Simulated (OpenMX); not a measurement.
Runs of OpenMX 3.8.5 on BP. It takes space group F-43m (No. 216, cubic). Conventional cell: a = 4.538 Å, b = 4.538 Å, c = 4.538 Å, α = 90.00°, β = 90.00°, γ = 90.00°. P (site symmetry -43m) is surrounded by 4 B at 1.97 Å. B (site symmetry -43m) is surrounded by 4 P at 1.97 Å. 

```csv
task,level,potentials or basis,cell,k mesh,max SCF cycles,"grid points, held for all volumes",gap on the mesh (eV),pressure (GPa),V0 of scaled cells (Å³/atom),B0 (GPa),largest force (eV/Å)
single point,PBE,"OpenMX 2013 PBE set, P7.0-s2p2d1, B7.0-s2p2, grid cutoff 420 Ry",as given,7 × 7 × 7,100,-,1.42,1.6,-,-,-
single point,PBE,"OpenMX 2013 PBE set, P7.0-s2p2d1, B7.0-s2p2, grid cutoff 420 Ry","atom 1 moved by [0.0, 0.0354, 0.0354] A",7 × 7 × 7,100,-,1.00,-,-,-,1.00
band structure,PBE,"OpenMX 2013 PBE set, P7.0-s2p2d1, B7.0-s2p2, grid cutoff 300 Ry",as given,11 × 11 × 11,100,-,1.45,1.5,-,-,-
equation of state,PBE,"OpenMX 2013 PBE set, P7.0-s2p2d1, B7.0-s2p2, fixed grid of 27 × 27 × 27 points",as given,11 × 11 × 11,-,27 × 27 × 27,-,-,11.79,(a),-
single point,PBE,"OpenMX 2013 PBE set, P7.0-s2p2d1, B7.0-s2p2, grid cutoff 420 Ry","atom 2 moved by [0.0, 0.0354, 0.0354] A",7 × 7 × 7,100,-,1.00,-,-,-,1.00
equation of state,LDA,"OpenMX 2013 LDA set, P7.0-s2p2d1f1, B7.0-s2p2d1, fixed grid of 27 × 27 × 27 points",as given,11 × 11 × 11,-,27 × 27 × 27,-,-,(b),175,-
single point,PBE,"OpenMX 2013 PBE set, P7.0-s2p2d1, B7.0-s2p2, grid cutoff 420 Ry","atom 1 moved by [0.0, -0.0354, -0.0354] A",7 × 7 × 7,100,-,1.00,-,-,-,1.00
```

Alike in all rows: no spin polarisation; smearing fermi-dirac 0.05 eV.

Q: Fill in the values left out.

A: (a) 159; (b) 11.32.

Caveats: the basis of atomic orbitals isn't converged, which shifts pressures, moduli and gaps; an odd mesh through Γ misses points on the zone boundary, where band edges often lie (some runs); volumes in these bases differ from converged ones by about 1 %, for some elements by several (some runs); forces of over 1 eV/Å show positions far from the minimum, so gaps and moduli don't describe the material at rest (some runs).

Not every run made on this cell is shown here.

Wall-clock times with 2 atoms in the input, where recorded: PBE single point (4 runs), 40 to 46 s each on one thread of Arm Neoverse V2; PBE band structure, 57 s on one thread of Arm Neoverse V1. Launch command: `openmx BP.dat -nt 1 > BP.std`. The times give a sense of scale, and aren't a controlled comparison. The hosts were shared, so the times are rough.
